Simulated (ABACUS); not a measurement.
# TaAl3 (I4/mmm) in ABACUS: reference runs

How does TaAl3 come out in PBE? The cell is run as given and disturbed.

All numbers are computed with ABACUS 3.10.1; they aren't measurements. Logs are shortened: lines on timing, memory, paths and dates and some standing lists are left out, and cuts for length are marked.

### Step 1. Starting point

Symmetry: I4/mmm, No. 139, tetragonal system. The conventional cell has a = 3.841 Å, b = 3.841 Å, c = 8.540 Å, α = 90.00°, β = 90.00°, γ = 90.00°. Ta (site symmetry 4/mmm) is surrounded by 12 Al at 2.72 to 2.87 Å. Al (site symmetry -4m2) is surrounded by 8 Al at 2.72 to 2.87 Å and 4 Ta at 2.87 Å. Around Al (site symmetry 4/mmm) lie 4 Ta at 2.72 Å and 8 Al at 2.87 Å.

### Step 2. Single point, PBE

INPUT reads:

```
INPUT_PARAMETERS
suffix              TaAl3
calculation         scf
basis_type          pw
pseudo_dir          ./
symmetry            1
dft_functional      pbe
ecutwfc             58
pseudo_rcut         10
nspin               1
nbands              15
ks_solver           dav
smearing_method     fd
smearing_sigma      0.00367493
scf_thr             1e-08
scf_nmax            100
mixing_type         broyden
mixing_beta         0.7
cal_force           1
cal_stress          1
kpar                4
```

STRU reads:

```
ATOMIC_SPECIES
Ta 180.9479 Ta.upf
Al 26.9815 Al.upf

LATTICE_CONSTANT
1.8897261246

LATTICE_VECTORS
-1.9206000000 1.9206000000 4.2701000000
1.9206000000 -1.9206000000 4.2701000000
1.9206000000 1.9206000000 -4.2701000000

ATOMIC_POSITIONS
Direct

Ta
0.0
1
0.5000000000 0.5000000000 0.0000000000 1 1 1

Al
0.0
3
0.2500000000 0.7500000000 0.5000000000 1 1 1
0.7500000000 0.2500000000 0.5000000000 1 1 1
0.0000000000 0.0000000000 0.0000000000 1 1 1
```

KPT reads:

```
K_POINTS
0
Gamma
10 10 10 0 0 0
```

Potentials or basis: PseudoDojo NC SR 0.4.1 PBE standard, plane waves.

Started as:

```bash
$ OMP_NUM_THREADS=1 mpirun -np 4 abacus > log
```

running log:

```text
ABACUS v3.10.1

               Atomic-orbital Based Ab-initio Computation at UStc

 ------------------------------------------------------------------------------------

 READING GENERAL INFORMATION
                           global_out_dir = OUT.TaAl3/
                           global_in_card = INPUT
                               pseudo_dir = ./
                              orbital_dir =
                                    DSIZE = 4
                                    GSIZE = 1
[... 5 lines left out ...]

 READING ATOM TYPE 1
                               atom label = Ta
                      L=0, number of zeta = 1
                      L=1, number of zeta = 1
                      L=2, number of zeta = 1
             number of atom for this type = 1

 READING ATOM TYPE 2
                               atom label = Al
                      L=0, number of zeta = 1
                      L=1, number of zeta = 1
                      L=2, number of zeta = 1
             number of atom for this type = 3

                        TOTAL ATOM NUMBER = 4
DIRECT COORDINATES
    atom                   x                   y                   z     mag                  vx                  vy                  vz
taud_Ta1            0.5000000000        0.5000000000        0.0000000000  0.0000        0.0000000000        0.0000000000        0.0000000000
taud_Al1            0.2500000000        0.7500000000        0.5000000000  0.0000        0.0000000000        0.0000000000        0.0000000000
taud_Al2            0.7500000000        0.2500000000        0.5000000000  0.0000        0.0000000000        0.0000000000        0.0000000000
taud_Al3            0.0000000000        0.0000000000        0.0000000000  0.0000        0.0000000000        0.0000000000        0.0000000000

                          Volume (Bohr^3) = 425.176
                             Volume (A^3) = 63.0045

 Lattice vectors: (Cartesian coordinate: in unit of a_0)
              -1.9206             +1.9206             +4.2701
              +1.9206             -1.9206             +4.2701
              +1.9206             +1.9206             -4.2701
 Reciprocal vectors: (Cartesian coordinate: in unit of 2 pi/a_0)
                   +0           +0.260335           +0.117093
            +0.260335                  +0           +0.117093
            +0.260335           +0.260335                  +0
 The esolver type has been set to : ksdft_pw

                PAO radial cut off (Bohr) = 10

 Read in pseudopotential file is Ta.upf
                     pseudopotential type = NC
          exchange-correlation functional = PBE
                 nonlocal core correction = 1
                        valence electrons = 13
                                     lmax = 3
                           number of zeta = 4
                     number of projectors = 8
                           L of projector = 0
                           L of projector = 0
                           L of projector = 1
                           L of projector = 1
                           L of projector = 2
                           L of projector = 2
                           L of projector = 3
                           L of projector = 3
                PAO radial cut off (Bohr) = 10

 Read in pseudopotential file is Al.upf
                     pseudopotential type = NC
          exchange-correlation functional = PBE
                 nonlocal core correction = 1
                        valence electrons = 3
                                     lmax = 2
                           number of zeta = 2
                     number of projectors = 6
                           L of projector = 0
                           L of projector = 0
                           L of projector = 1
                           L of projector = 1
                           L of projector = 2
                           L of projector = 2
     initial pseudo atomic orbital number = 22

 SETUP THE ELECTRONS NUMBER
            electron number of element Ta = 13
      total electron number of element Ta = 13
            electron number of element Al = 3
      total electron number of element Al = 9
            AUTOSET number of electrons:  = 22
                           occupied bands = 11
                                   NBANDS = 15
                                   NLOCAL = 36

%%%%%%%%%%%%%%%%%%%%%%%%%%%%%%%%%%%%%%%%%%%%%%%%%%%%%%%%%%%%%%%%%%%%%%%%%%%%%%%%%%%%%%%%%%%%%%%%%%%%%%%%%%
 Warning: the number of valence electrons in pseudopotential > 5 for Ta: [Xe] 4f14 5d3 6s2
 Pseudopotentials with additional electrons can yield (more) accurate outcomes, but may be less efficient.
 If you're confident that your chosen pseudopotential is appropriate, you can safely ignore this warning.
%%%%%%%%%%%%%%%%%%%%%%%%%%%%%%%%%%%%%%%%%%%%%%%%%%%%%%%%%%%%%%%%%%%%%%%%%%%%%%%%%%%%%%%%%%%%%%%%%%%%%%%%%%

 SETUP THE PLANE WAVE BASIS
 energy cutoff for charge/potential (unit:Ry) = 232
            fft grid for charge/potential = [ 48, 48, 48 ]
                        fft grid division = [ 1, 1, 1 ]
        big fft grid for charge/potential = [ 48, 48, 48 ]
                                     nbxx = 110592
                                     nrxx = 110592

 SETUP PLANE WAVES FOR CHARGE/POTENTIAL
                    number of plane waves = 25295
                         number of sticks = 1527

 PARALLEL PW FOR CHARGE/POTENTIAL
     PROC   COLUMNS(POT)             PW
        1           1527          25295
 --------------- sum -------------------
        1           1527          25295
                            number of |g| = 1606
                                  max |g| = 20.9793
                                  min |g| = 0

----------- Double Check Mixing Parameters Begin ------------
mixing_type: broyden
mixing_beta: 0.7
mixing_gg0: 1
mixing_gg0_min: 0.1
mixing_ndim: 8
[... 26 lines left out ...]
              PURE POINT GROUP OPERATIONS = 16
                   SPACE GROUP OPERATIONS = 16
                              POINT GROUP = D_4h
               POINT GROUP IN SPACE GROUP = D_4h

 SETUP K-POINTS
                                    nspin = 1
                   Input type of k points = Monkhorst-Pack(Gamma)
                                   nkstot = 1000
                       right hand lattice = 1
(for reciprocal lattice: )
                             BRAVAIS TYPE = 6
                     BRAVAIS LATTICE NAME = 06. Tetrogonal I (body-centered)
                                    ibrav = 6
                       right hand lattice = 1
(for k-lattice: )
                             BRAVAIS TYPE = 6
                     BRAVAIS LATTICE NAME = 06. Tetrogonal I (body-centered)
                                    ibrav = 6
                       right hand lattice = 1
                        ROTATION MATRICES = 16
                               nkstot_ibz = 102
K-POINTS REDUCTION ACCORDING TO SYMMETRY
     IBZ    DIRECT_X    DIRECT_Y    DIRECT_Z  WEIGHT  ibz2bz
       1  0.00000000  0.00000000  0.00000000  0.0010       0
       2 -0.10000000  0.00000000  0.10000000  0.0080       1
       3 -0.20000000  0.00000000  0.20000000  0.0080       2
       4 -0.30000000  0.00000000  0.30000000  0.0080       3
       5 -0.40000000  0.00000000  0.40000000  0.0080       4
       6  0.50000000  0.00000000  0.50000000  0.0040       5
[... 22 lines left out ...]
      29  0.50000000  0.40000000  0.10000000  0.0160      45
      30 -0.40000000  0.40000000  0.00000000  0.0040      46
[... 72 further k points ...]

                               nkstot now = 102
[... K-POINTS DIRECT COORDINATES: 102 rows ...]

           k-point number in this process = 26
       minimum distributed K point number = 25
[... stars of the k points ...]

[... K-POINTS CARTESIAN COORDINATES: 26 rows ...]

[... K-POINTS DIRECT COORDINATES: 26 rows ...]

 SETUP PLANE WAVES FOR WAVE FUNCTIONS
     energy cutoff for wavefunc (unit:Ry) = 58
              fft grid for wave functions = [ 48, 48, 48 ]
                    number of plane waves = 4515
                         number of sticks = 481

 PARALLEL PW FOR WAVE FUNCTIONS
     PROC   COLUMNS(POT)             PW
        1            481           4515
 --------------- sum -------------------
        1            481           4515

 SETUP NONLOCAL PSEUDOPOTENTIALS IN PLANE WAVE BASIS
 Ta non-local projectors:
 projector 1 L=0
 projector 2 L=0
 projector 3 L=1
 projector 4 L=1
 projector 5 L=2
 projector 6 L=2
 projector 7 L=3
 projector 8 L=3
 Al non-local projectors:
 projector 1 L=0
 projector 2 L=0
 projector 3 L=1
 projector 4 L=1
 projector 5 L=2
 projector 6 L=2
      TOTAL NUMBER OF NONLOCAL PROJECTORS = 86

 Init Non-Local PseudoPotential table :
 Init Non-Local-Pseudopotential done.

                                     npwx = 3185

 Make real space PAO into reciprocal space.
       max mesh points in Pseudopotential = 1001
     dq(describe PAO in reciprocal space) = 0.01
                                    max q = 918

 number of pseudo atomic orbitals for Ta is 4
WARNING: norm of atomic wavefunction # 3 of atomic type Ta is 0.999937, renormalized
WARNING: norm of atomic wavefunction # 4 of atomic type Ta is 0.999865, renormalized

 number of pseudo atomic orbitals for Al is 2
WARNING: norm of atomic wavefunction # 1 of atomic type Al is 0.99999, renormalized
WARNING: norm of atomic wavefunction # 2 of atomic type Al is 0.998797, renormalized

 -------------------------------------------
 SELF-CONSISTENT
 -------------------------------------------
                                 init_chg = atomic

 PW ALGORITHM --------------- ION=   1  ELEC=   1--------------------------------
 Notice: Threshold on eigenvalues was too large.
 hsover_error=0.22 > DRHO=0.0452388
 Origin diag ethr = 0.01
 New diag ethr = 0.000205631

 Density error is 0.0450692519559
                          Error Threshold = 0.000205630775214
----------------------------------------------------------
     Energy           Rydberg                 eV
----------------------------------------------------------
 E_KohnSham     -144.2035000225      -1961.9892718485
 E_Harris       -144.4114778089      -1964.8189548010
 E_Fermi        0.8655894329         11.7769484158
----------------------------------------------------------
[... 75 lines left out ...]
 Density error is 7.07722112124e-11
                          Error Threshold = 5.30384841915e-11
----------------------------------------------------------
     Energy           Rydberg                 eV
----------------------------------------------------------
 E_KohnSham     -144.2050966393      -1962.0109949350
 E_KS(sigma->0) -144.2048782320      -1962.0080233509
 E_Harris       -144.2051616150      -1962.0118789755
 E_band         -10.1962138788       -138.7266067783
 E_one_elec     -40.1457360069       -546.2107600973
 E_Hartree      28.5440487784        388.3617073757
 E_xc           -36.2945229564       -493.8123183985
 E_Ewald        -96.3084496398       -1310.3436806467
 E_entropy(-TS) -0.0004368147        -0.0059431683
 E_descf        0.0000000000         0.0000000000
 E_exx          0.0000000000         0.0000000000
 E_Fermi        0.8636640157         11.7507517710
----------------------------------------------------------

 charge density convergence is achieved
 final etot is -1962.0109949 eV
 EFERMI = 11.750751771 eV

 STATE ENERGY(eV) AND OCCUPATIONS    NSPIN == 1
 1/26 kpoint (Cartesian) = 0.0000 0.0000 0.0000 (3171 pws)
       1       -55.9743     0.00200000
       2       -22.5498     0.00200000
       3       -22.5498     0.00200000
       4       -22.3773     0.00200000
       5       0.796301     0.00200000
       6        7.71826     0.00200000
       7        8.71573     0.00200000
       8        8.89047     0.00200000
       9        9.49579     0.00200000
      10        9.49579     0.00200000
      11        11.9035    8.99805e-05
      12        13.0178    1.97550e-14
      13        13.0178    1.97550e-14
      14        13.4507    3.42904e-18
      15        13.6998    2.35374e-20
[... 71 lines left out ...]
       2       -22.5983     0.00800000
       3       -22.5466     0.00800000
       4       -22.3751     0.00800000
       5        3.85088     0.00800000
       6        3.98500     0.00800000
       7        6.90490     0.00800000
       8        8.42362     0.00800000
       9        9.47454     0.00800000
      10        10.4116     0.00800000
      11        11.4192     0.00798947
      12        13.3366    1.34551e-16
      13        13.3693    6.99176e-17
      14        14.2798    8.63780e-25
      15        14.8212    1.71323e-29

[... levels at 20 further k points ...]

------------------------------------------------------------------------------------------
 TOTAL-FORCE (eV/Angstrom)
------------------------------------------------------------------------------------------
                       Ta1         0.0000000000         0.0000000000         0.0000000000
                       Al1         0.0000000000         0.0000000000         0.0000000000
                       Al2         0.0000000000         0.0000000000         0.0000000000
                       Al3         0.0000000000         0.0000000000         0.0000000000
------------------------------------------------------------------------------------------

----------------------------------------------------------------
 TOTAL-STRESS (KBAR)
----------------------------------------------------------------
        16.1054690584        -0.0000000000        -0.0000000000
        -0.0000000000        16.1054690584         0.0000000000
        -0.0000000000        -0.0000000000        12.1689086781
----------------------------------------------------------------
 TOTAL-PRESSURE: 14.793282 KBAR

 --------------------------------------------
 !FINAL_ETOT_IS -1962.0109949350089664 eV
 --------------------------------------------
```

Wall time 28 s (4 MPI ranks of Intel Xeon Platinum 8375C at 2.90GHz (Ice Lake), shared host); peak memory 0.44 GiB.

Results:

| Item | Value |
| --- | --- |
| Free energy | -1962.0110 eV |
| Pressure | 1.5 GPa |
| Band gap on the k mesh | none (metal or under the smearing width) |

Stress tensor (GPa, compression positive):
```
1.61 0.00 0.00
0.00 1.61 0.00
0.00 0.00 1.22
```

Caveat: there are fewer bands than atomic start orbitals, so a level may be missed at k points of high symmetry.

### Step 3. Single point, PBE (atoms moved at random, drawn with an rms of 0.05 Å)

INPUT is that of step 2.

STRU reads:

```
ATOMIC_SPECIES
Ta 180.9479 Ta.upf
Al 26.9815 Al.upf

LATTICE_CONSTANT
1.8897261246

LATTICE_VECTORS
-1.9206000000 1.9206000000 4.2701000000
1.9206000000 -1.9206000000 4.2701000000
1.9206000000 1.9206000000 -4.2701000000

ATOMIC_POSITIONS
Direct

Ta
0.0
1
0.4961150000 0.4852690000 -0.0053140000 1 1 1

Al
0.0
3
0.2536160000 0.7472300000 0.5028730000 1 1 1
0.7448530000 0.2653960000 0.5147850000 1 1 1
-0.0139300000 -0.0055040000 -0.0092170000 1 1 1
```

KPT is that of step 2.

Potentials or basis: PseudoDojo NC SR 0.4.1 PBE standard, plane waves.

Started as:

```bash
$ OMP_NUM_THREADS=1 mpirun -np 4 abacus > log
```

Run time: 2.2 min. Hardware: 4 MPI ranks of Intel Xeon Platinum 8375C at 2.90GHz (Ice Lake), shared host; peak memory 0.8 GiB.

The run converged. Its results:

| Property | Result |
| --- | --- |
| Free energy | -1961.9571 eV |
| Pressure | 1.9 GPa |
| Largest force | 0.757 eV/Å |
| Band gap on the k mesh | none (metal or under the smearing width) |

Forces in eV/Å, atoms in the order of the input:
```
Ta   0.519 -0.398  0.382
Al   0.283 -0.211 -0.323
Al  -0.640  0.174 -0.211
Al  -0.163  0.435  0.152
```

Stress tensor (GPa, compression positive):
```
 2.04 -0.26  0.53
-0.26  1.99  0.18
 0.53  0.18  1.55
```

Levels at points of the mesh, in eV from the Fermi level:
```
           k point  band 9  band 10  band 11  band 12  band 13  band 14
(0.00, 0.00, 0.00)   -2.25    -2.25     0.14     1.27     1.29     1.68
(0.50, 0.00, 0.00)   -2.29    -1.33    -0.34     1.62     1.66     2.49
(0.00, 0.50, 0.00)   -2.32    -1.30    -0.34     1.60     1.78     2.48
(0.50, 0.50, 0.00)   -3.43    -3.09    -2.16     1.10     2.10     2.40
(0.00, 0.00, 0.50)   -3.45    -3.09    -2.16     1.10     2.10     2.39
(0.50, 0.00, 0.50)   -2.24    -1.40    -0.32     1.40     1.61     2.55
(0.00, 0.50, 0.50)   -2.26    -1.37    -0.34     1.53     1.62     2.53
(0.50, 0.50, 0.50)   -1.41    -1.26    -0.04    -0.03     0.35     2.88
```

Caveat: there are fewer bands than atomic start orbitals, so a level may be missed at k points of high symmetry. Spin-orbit coupling is left out, which matters for the levels of Ta.
